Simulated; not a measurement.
Input of a run:

File input.yaml:

```yaml
crystal:
  lattice:
    - [3.99, 0.0, 0.0]
    - [0.0, 3.99, 0.0]
    - [0.0, 0.0, 5.01]
  atoms:
    - { symbol: Pb, position: [0.5, 0.0, 0.76] }
    - { symbol: Pb, position: [0.0, 0.5, 0.24] }
    - { symbol: O, position: [0.5, 0.5, 0.0] }
    - { symbol: O, position: [0.0, 0.0, 0.0] }
kpoints:
  mp_grid: { grid: [5, 5, 4] }
scf:
  occupations: { method: fermi_dirac, width: 0.05 }
hamiltonian:
  xc: pbe
  pseudopotentials: { kind: all_electron, lapw: { basis_error: 0.002 } }
output:
  forces: true
  stress: true
elastic:
  mode: relaxed_ion
  stencil: two_point
```

Potentials or basis: all-electron LAPW, scalar-relativistic.

The run is started by

```sh
$ dft run input.yaml --threads 2 --pin off --max-ram 6144MiB --backend cpu --events-out ev --progress --plain --runs-dir out
```

(1) What does it give for the Voigt bulk modulus?

(2) Predict the band gap on the k mesh.

Answers

(1) 46 GPa.

(2) 1.62 eV, indirect (least direct gap 2.43 eV).

Caveat: the cell is more than 3 GPa from zero pressure, which shifts response properties; spin-orbit coupling is left out, which as a rule narrows the gap of such compounds by several tenths of an eV; an odd mesh through Γ misses points on the zone boundary, where band edges often lie.

The PBE elastic-constant run behind this (4 atoms in its input) took 11 min on 2 threads of Intel Xeon at 2.7 GHz, with a peak memory of 0.64 GiB. The host was shared, so the time is rough. The program was a development build.
